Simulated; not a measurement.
Space group Pm-3m (No. 221). a = 3.310 Å, b = 3.310 Å, c = 3.310 Å, α = 90.00°, β = 90.00°, γ = 90.00°
```
atom site symmetry x y z
  Cd    1b m-3m  0.5000  0.5000  0.5000
  Ag    1a m-3m  0.0000  0.0000  0.0000
```

Equation of state of this CdAg structure (not necessarily the ground state), with shape and atoms relaxed at each volume where symmetry leaves them free. It has no gap at any of these volumes. The calculation used DFT PBEsol, scalar-relativistic, plane waves, PAW.

Settings: cutoff 420 eV, Γ-centred mesh 12×12×12 on the computed 2-atom cell, Gaussian smearing of 0.10 eV; no spin polarisation.

```
V (Å³/atom) E − E(largest V) (meV/atom) P (GPa)
     17.040                         5.36     7.10
     17.584                       -11.95     3.21
     18.128                       -17.25     0.01
     18.672                       -12.66    -2.61
     19.216                         0.00    -4.76
```

Fit a third-order Birch–Murnaghan equation to E(V).

V0 = 18.13 Å³/atom, B0 = 97 GPa, B0' = 5.6.

Wall-clock times with 2 atoms in the input, where recorded: PBEsol single point (7 runs), 3.2 to 5 s each on one thread of Arm Neoverse V1; PBEsol cell relaxation, 16 s on one thread of Arm Neoverse V2. Each time covers all that its run computed. The hosts were shared, so the times are rough. The program was a development build.
